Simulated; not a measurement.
Crystal: MnS.

```xyz
2
Lattice="0.0000 2.4735 2.4735 2.4735 0.0000 2.4735 2.4735 2.4735 0.0000" Properties=species:S:1:pos:R:3 pbc="T T T"
Mn    0.0000    0.0000    0.0000
S     3.7102    3.7102    3.7102
```

The cell is a database's computed one.

```yaml
Program: an electronic-structure code
Task: relaxation of cell and atoms
Functional: r2SCAN
Dispersion: D3(BJ)
Potentials_or_basis: built-in PAW
Cutoff: "500 eV (not typed: the program's choice for these potentials)"
k_mesh: 9 × 9 × 9
Occupations: fermi-dirac, width 0.05 eV
Spin: collinear spin, ferromagnetic start
Starting_moments: "[4.0, 0.0] μB"
```

At the start: volume 15.13 Å³/atom.

Task: Where does the relaxation end?

Result: It ends after 7 steps and the volume is 22.15 Å³/atom (+46.4 %); space group F-43m (No. 216, to 0.05 Å); moment 5.00 μB per cell.

Step by step:
| step | energy change (eV) | largest force (eV/Å) | volume (Å³) |
| --- | --- | --- | --- |
| 1 | 0.0000 | 0.0000 | 30.27 |
| 2 | -0.6821 | 0.0000 | 34.61 |
| 3 | -1.1346 | 0.0000 | 39.68 |
| 4 | -1.2504 | 0.0000 | 45.23 |
| 5 | -1.2546 | 0.0000 | 44.41 |
| 6 | -1.2547 | 0.0000 | 44.30 |
| 7 | -1.2626 | 0.0000 | 44.30 |

Final structure:
```
Mn S
1.0
     0.00000    2.80833    2.80833
     2.80833    0.00000    2.80833
     2.80833    2.80833    0.00000
Mn S
1 1
Cartesian
  0.0000 0.0000 0.0000
  4.2125 4.2125 4.2125
```

Caveat: the magnetic or orbital state may not be the lowest; the volume moved by over 15 %; the plane-wave basis is chosen anew once the cell has moved, so the energies of steps on either side of that aren't comparable; a cell with one magnetic atom can't hold antiferromagnetic order, which such compounds often take; the PAW data sets come from PBE, with cores solved anew for the run's functional, which leaves a small shift of forces and pressure; the dispersion damping was fitted for another functional or another form of the correction.

Run time: the r2SCAN+D3(BJ) cell relaxation behind this (2 atoms in its input) took 69 s (wall time) on 2 threads of Intel Xeon Platinum 8259CL (Skylake/Cascade Lake), with a peak memory of 0.57 GiB. The command was `dft run input.yaml --threads 2 --pin off --max-ram 5632MiB --backend cpu --events-out ev --progress --plain --runs-dir out`. The host was shared with other jobs. The program was a development build.
